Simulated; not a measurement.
# CeCuSn: single point with PBE

The system is CeCuSn.

```
Ce Sn Cu
1.0
     4.58267    0.00000    0.00000
    -2.29134    3.96871    0.00000
     0.00000    0.00000    7.68722
Ce Sn Cu
2 2 2
Direct
  0.00000 0.00000 0.48770
  0.00000 0.00000 0.98770
  0.33333 0.66667 0.72530
  0.66667 0.33333 0.22530
  0.66667 0.33333 0.79465
  0.33333 0.66667 0.29465
```

The cell is a database's computed one.

| Property | Result |
| --- | --- |
| Program | unnamed code |
| Task | single point |
| Functional | PBE |
| Potentials or basis | built-in PAW |
| Cutoff | 420 eV (not typed: the program's choice for these potentials) |
| k mesh | 7 × 7 × 4 |
| Occupations | fermi-dirac, width 0.05 eV |
| Spin | collinear spin, ferrimagnetic start |
| Starting moments | [1.0, -0.5, 0.0, 0.0, 0.6, -0.3] μB |

* Pressure: 0.9 GPa
* Band gap on the k mesh: none (metal or under the smearing width)
* Net moment: 0.00 μB per cell
* Absolute moment: 1.79 μB per cell
* Site moments: Ce +0.79, -0.79; Sn -0.00, +0.00; Cu -0.00, +0.00 μB

Stress tensor (GPa, compression positive):
```
1.23 0.00 0.00
0.00 1.23 0.00
0.00 0.00 0.23
```

Levels at points of the mesh, in eV from the Fermi level:
Spin up:
| k point | band 43 | band 44 | band 45 | band 46 | band 47 | band 48 |
| --- | --- | --- | --- | --- | --- | --- |
| (0.00, 0.00, 0.00) | -0.34 | -0.23 | -0.23 | 0.01 | 0.35 | 0.35 |
| (0.00, 0.00, -0.50) | -0.70 | -0.70 | -0.24 | 0.03 | 0.30 | 0.30 |
Spin down:
```csv
k point,band 43,band 44,band 45,band 46,band 47,band 48
"(0.00, 0.00, 0.00)",-0.34,-0.23,-0.23,0.01,0.35,0.35
"(0.00, 0.00, -0.50)",-0.70,-0.70,-0.24,0.03,0.30,0.30
```

It took 2.5 min on 2 threads of Arm Neoverse V1, on a shared host, peak memory 0.86 GiB.

Caveat: the magnetic or orbital state may not be the lowest; spin-orbit coupling is left out, which moves the levels of the heavy elements; without U or exact exchange the f levels are misplaced, which can close gaps and shift moments and volumes. The state reached can hang on the start; a lower one may exist.
